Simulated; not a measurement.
**ZnSe: from pressures at one cell to lattice constants**

```cif
data_structure
_symmetry_space_group_name_H-M 'F-43m'
_symmetry_Int_Tables_number 216
_cell_length_a 5.6676
_cell_length_b 5.6676
_cell_length_c 5.6676
_cell_angle_alpha 90.000
_cell_angle_beta 90.000
_cell_angle_gamma 90.000
_cell_volume 182.05
loop_
_atom_site_label
_atom_site_type_symbol
_atom_site_symmetry_multiplicity
_atom_site_Wyckoff_symbol
_atom_site_fract_x
_atom_site_fract_y
_atom_site_fract_z
_atom_site_occupancy
Zn1 Zn 4 a 0.00000 0.00000 0.00000 1
Se1 Se 4 c 0.25000 0.25000 0.25000 1
```

The runs use the primitive cell with vectors (0.000, 2.834, 2.834), (2.834, 0.000, 2.834), (2.834, 2.834, 0.000) Å, to which the k mesh refers.

The cell is COD entry 9008857, as deposited and not checked against the literature; nothing was relaxed.

All-electron LAPW, scalar-relativistic.

Numerical set-up: a Γ-centred 8×8×8 k mesh, Fermi–Dirac smearing of 0.03 eV, basis error target 1 meV/atom, no spin polarisation.

With PBE, a Birch–Murnaghan fit over five volumes gives V0 = 23.56 Å³/atom, B0 = 56.6 GPa and B0′ = 4.52. At the listed cell (22.76 Å³/atom) the functionals give these pressures:

```tsv
functional	P (GPa)
PBE	2.12
LDA	-3.37
PBEsol	-1.11
r²SCAN	-0.04
```

Problem. Taking the stiffness at this cell, B = B0 + B0′P = 66.2 GPa, to hold for all functionals, estimate each one's zero-pressure volume for this shape.

Solution. Murnaghan's form from the cell, V0 = V (1 − B0′P/B)^(−1/B0′), gives LDA 21.74, PBEsol 22.39, r²SCAN 22.74 Å³/atom, against 23.56 for PBE; in length, LDA -2.6 %, PBEsol -1.7 %, r²SCAN -1.2 % from PBE. Each functional's own stiffness differs, by 20 to 30 % at times, and the shifts of volume are uncertain by as much.

Problem. A second PBEsol run at V/V(cell) = 0.96 gives 1.58 GPa. Use both PBEsol points to improve its estimate.

Solution. The mean modulus over that step is −ΔP/Δln V = 66 GPa. A Murnaghan curve with the same B0′ through both points has B0 = 65 GPa and V0 = 22.35 Å³/atom, which replaces the first estimate of 22.39.

Timing: 16 timed runs behind this (inputs of 2 atoms) took 16 to 39 s of wall time each (median 19 s), on one thread of Intel Xeon Platinum 8375C (Ice Lake), where recorded. Launch command of the longest: `dft run input.yaml --threads 1 --pin off --max-ram 2048MiB --backend cpu --events-out ev --progress --plain --runs-dir out`. Some hosts were shared, so the times are rough. The program was a development build.
